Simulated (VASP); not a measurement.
Input of a VASP 6.6.1 run:

The input INCAR:

```
ALGO = Fast
EDIFF = 1E-5
ENCUT = 450
GGA = PE
ISIF = 2
ISMEAR = 0
LASPH = T
LCHARG = F
LREAL = Auto
LWAVE = F
NELM = 60
NSIM = 16
PREC = Accurate
SIGMA = 0.05
```

The input KPOINTS:

```
k-points
0
Gamma
  3 3 5
```

File POSCAR:

```
BW2
1.0
   -5.5680000000      5.5680000000      4.7440000000
    5.5680000000     -5.5680000000      4.7440000000
    2.7840000000      2.7840000000     -2.3720000000
W B
16 8
Direct
    0.4186580000      0.3365760000      0.5062890000
    0.4192500000      0.8325010000      0.4978570000
    0.9181180000      0.3343060000      0.5002380000
    0.9172050000      0.8371210000      0.5017380000
    0.1634370000      0.4118920000      0.1567540000
    0.1645820000      0.9160890000      0.1650410000
    0.6647330000      0.4133190000      0.1560010000
    0.6720690000      0.9178410000      0.1670870000
    0.0789580000      0.1575440000      0.4752150000
    0.0858630000      0.6649500000      0.4988760000
    0.5804100000      0.1699110000      0.5054190000
    0.5884390000      0.6730000000      0.5144910000
    0.3306900000      0.0837450000      0.8267510000
    0.3291330000      0.5827330000      0.8323740000
    0.8317440000      0.0840950000      0.8329220000
    0.8330950000      0.5832560000      0.8391060000
    0.3784150000      0.3776140000      0.0080010000
    0.3753860000      0.8712100000     -0.0004660000
    0.8750040000      0.3802600000     -0.0010380000
    0.8706430000      0.8739530000     -0.0068360000
    0.1226290000      0.1220400000      0.0017610000
    0.1240620000      0.6205410000     -0.0048910000
    0.6218330000      0.1204210000      0.0053610000
    0.6273580000      0.6247450000      0.0079690000
```

Potentials or basis: VASP PAW PBE potentials, release 64 (W_sv, B).

Command:

```console
$ cat potpaw_PBE.64/W_sv/POTCAR potpaw_PBE.64/B/POTCAR > POTCAR
$ mpirun -np 1 vasp_std > vasp.out
```

Question: Estimate the pressure.

Answer: 5.7 GPa.

Question: What does it give for the band gap on the k mesh?

Answer: None (metal or under the smearing width).

Stress tensor (GPa, compression positive):
```
 5.10 -0.12  0.12
-0.12  4.63  0.01
 0.12  0.01  7.46
```

Caveat: forces of over 1 eV/Å show positions far from the minimum, so gaps and moduli don't describe the material at rest. Spin-orbit coupling is left out, which matters for the levels of W.

The PBE single point behind this (24 atoms in its input) took 2.4 min of wall time on one NVIDIA H100 GPU, with one MPI rank of AMD EPYC 7R13 (Zen 3). The host was shared, so the time is rough.
